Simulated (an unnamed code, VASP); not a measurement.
**TiO2: VASP beside the unnamed code**

```
CELL_PARAMETERS angstrom
1.49021 0.86037 4.44839
-1.49021 0.86037 4.44839
0.00000 -1.72075 4.44839
ATOMIC_POSITIONS crystal
Ti 0.00000 0.00000 0.00000
O 0.26134 0.26134 0.26134
O 0.73866 0.73866 0.73866
```

Alike in both runs: functional PBE; dispersion D3(BJ); k mesh 9 × 9 × 9; occupations gaussian, width 0.02 eV; no spin polarisation.

The unnamed code relaxed the structure, and its values are those at the end. VASP's run is a single point on that final structure, the one shown.

|  | VASP | unnamed code |
| --- | --- | --- |
| version | VASP 6.6.1 | unnamed code |
| potentials or method | VASP PAW PBE potentials, release 64 (Ti_sv, O) | scalar-relativistic, plane waves, PAW |
| plane-wave cutoff (eV) | 520 | 420 |
| valence electrons in the cell | 24 | 24 |

|  | VASP | unnamed code | unnamed code less VASP |
| --- | --- | --- | --- |
| gap on the k mesh at the Fermi level (eV) | 2.43 | 2.46 | +0.026 |
| least direct gap on the mesh (eV) | 2.53 | 2.55 | +0.024 |
| pressure (GPa) | 0.7 | 0.0 | -0.74 |
| rms of the force components (eV/Å) | 0.032 | 0.003 | -0.0287 |

Caveats: an odd mesh through Γ misses points on the zone boundary, where band edges often lie. PBE gaps usually lie below the measured ones, often by a third to a half.

Run times:

- unnamed code: 4.9 s of wall time on 2 threads of an Arm Neoverse V1, started by `dft run input.yaml --threads 2 --pin off --max-ram 5120MiB --backend cpu --events-out ev --progress --plain --runs-dir out`.

Each run was timed once on a shared host, so it is rough. The unnamed code's time covers its whole relaxation, of 3 steps. The unnamed code was a development build.
